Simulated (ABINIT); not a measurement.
Write an ASE script for ABINIT 10.8.3 (patched build) that does the following.

| Quantity | Value |
| --- | --- |
| Task | single point |
| Functional | PBE |
| Potentials or basis | JTH PAW PBE v2.0 |
| Cutoff | 626 eV |
| k mesh | 7 × 7 × 5 |
| Occupations | fermi-dirac, width 0.05 eV |
| Spin | no spin polarisation |
| Fine-grid cutoff | 1224.51 eV |

The structure of ZrO2 lies in POSCAR:

```
ZrO2
1.0
    3.5961000000      0.0000000000      0.0000000000
    0.0000000000      3.5961000000      0.0000000000
    0.0000000000      0.0000000000      5.1770000000
Zr O
2 4
Direct
    0.5000000000      0.5000000000      0.5000000000
    0.0000000000      0.0000000000      0.0000000000
    0.5000000000      0.0000000000      0.7970000000
    0.5000000000      0.0000000000      0.2970000000
    0.0000000000      0.5000000000      0.7030000000
    0.0000000000      0.5000000000      0.2030000000
```

The input as run:

run.py

```python
import json, os
import numpy as np
from ase.units import GPa
from ase.calculators.abinit import Abinit, AbinitProfile
from ase.io import read

atoms = read('POSCAR')

profile = AbinitProfile(command='abinit', pp_paths=[os.path.abspath('pseudos')])
params = dict(
    pps='pawxml', xc='PBE',
    ecut=625.8619,
    pawecutdg=1224.5124,
    pawxcdev=0,
    kptopt=1,
    ngkpt=[7, 7, 5],
    nshiftk=1,
    shiftk=[0.0, 0.0, 0.0],
    ixc=11,
    nband=29,
    occopt=3,
    tsmear=0.05,
    nstep=100,
    tolvrs=1e-09,
    prtwf=0,
    prtden=0,
)

atoms.calc = Abinit(profile=profile, directory='run', **params)
energy = atoms.get_potential_energy()
forces = atoms.get_forces()
stress = atoms.get_stress()
print(f'energy {energy:.6f} eV')
print('forces (eV/A)')
print(np.round(forces, 5))
print('stress (GPa, Voigt, tension positive)', np.round(stress / GPa, 4))
json.dump(dict(energy=energy, forces=forces.tolist(), stress=stress.tolist(), cell=atoms.cell.tolist(), frac=atoms.get_scaled_positions(wrap=False).tolist()), open('results.json', 'w'))
```

Potentials or basis: JTH PAW PBE v2.0.

Command:

```bash
$ python run.py
```

It gave:

The pressure is 4.6 GPa and the largest force is 0.052 eV/Å. The band gap on the k mesh is 4.01 eV, indirect (least direct gap 4.12 eV) and the valence electrons inside the program's atomic spheres are Zr 8.92, 8.91; O 4.62.

Caveat: an odd mesh through Γ misses points on the zone boundary, where band edges often lie.

Run time: 90 s on 1 thread of Arm Neoverse V1, on a shared host, peak memory 0.18 GiB.
